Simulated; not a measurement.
## Si under changes of volume

One of the cells (13.979 Å³/atom); the others are scaled copies at fixed shape and fractional positions:

```xyz
1
Lattice="-1.6269 1.6269 1.3203 1.6269 -1.6269 1.3203 1.6269 1.6269 -1.3203" Properties=species:S:1:pos:R:3 pbc="T T T"
Si    0.0000    0.0000    0.0000
```

This isn't the form of Si at room conditions, which is diamond.

```yaml
Program: an electronic-structure code
Functional: LDA
Potentials_or_basis: built-in PAW
Cutoff: "420 eV (not typed: the program's choice for these potentials)"
k_mesh: 13 × 13 × 13
Occupations: fermi-dirac, width 0.05 eV
Spin: no spin polarisation
```

```tsv
volume (Å³/atom)	energy over the lowest point (meV/atom)	pressure (GPa)
13.140	15.75	6.6
13.420	6.45	4.1
13.699	?	?
13.979	0.00	-0.3
14.258	2.11	-2.0
14.538	7.03	-3.6
14.818	14.50	-5.0
```

Problem. What does the run at 13.699 Å³/atom give?

Solution. Energy over the lowest point 1.30 meV/atom; pressure 1.8 GPa.

Worked out: A Birch-Murnaghan fit of order 3 (a polynomial in V^(-2/3)) to the other rows has its minimum at 13.94 Å³/atom with B0 = V·E''(V) = 96 GPa and B' = 5.4 at fixed shape and positions, which overstates the stiffness. It gives 1.36 meV/atom at 13.699 Å³/atom, against the run's 1.30, and -dE/dV = 1.8 GPa, against 1.8.

Energies are extrapolated to zero smearing.

Caveats: the PAW data sets come from PBE, with cores solved anew for the run's functional, which leaves a small shift of forces and pressure.

Run times: 7 timed runs behind this (LDA single point) took 0.7 to 1 s of wall time each (median 0.73 s), on 2 threads of Arm Neoverse V2. Launch command: `dft run input.yaml --threads 2 --pin off --max-ram 5632MiB --backend cpu --events-out ev --progress --plain --runs-dir out`. The hosts were shared with other jobs. The program was a development build.
